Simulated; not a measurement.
**MgPd: changes ranked by their effect on the pressure**

```yaml
crystal:
  lattice:
    - [3.16000, 0.00000, 0.00000]
    - [0.00000, 3.16000, 0.00000]
    - [0.00000, 0.00000, 3.16000]
  atoms:
    - { symbol: Mg, position: [0.00000, 0.00000, 0.00000] }
    - { symbol: Pd, position: [0.50000, 0.50000, 0.50000] }
```

Atoms are numbered in the order listed.

The cell is COD entry 1538006, as deposited and not checked against the literature; nothing was relaxed.

Spin polarisation is left out, and whether a magnetic state lies lower isn't shown here.

Theory: DFT, PBE, all-electron LAPW, scalar-relativistic.

Numerical set-up: a Γ-centred 12×12×12 k mesh, Fermi–Dirac smearing of 0.03 eV, basis error target 1 meV/atom, no spin polarisation.

In this reference run the pressure is 2.4 GPa (positive in compression). Each change below is made alone, on the same k mesh, with fractional coordinates held unless an atom is moved; x, y and z are the Cartesian axes.

(1) Order the changes by the shift of the pressure, most negative first.
A. atom 2 (Pd) moved by (0.0000, 0.0000, 0.2000) Å
B. x and y strained by -3 %, z held
C. xy engineering shear strain of -1 %
D. functional r2scan
E. functional lda
F. no relativity

## Answers

(1) E (-8.1 GPa), D (-3.1 GPa), C (0.0 GPa), A (+1.4 GPa), F (+3.8 GPa), B (+7.4 GPa).

Cost: 7 timed runs behind this (inputs of 2 atoms) needed 14 to 28 s of wall time each (median 16 s), on one thread of Arm Neoverse V1 or Intel Xeon 6975P-C (Granite Rapids), where recorded. Launch command of the longest: `dft run input.yaml --threads 1 --pin off --max-ram 2048MiB --backend cpu --events-out ev --progress --plain --runs-dir out`. Some hosts were shared, so the times are rough. The program was a development build.
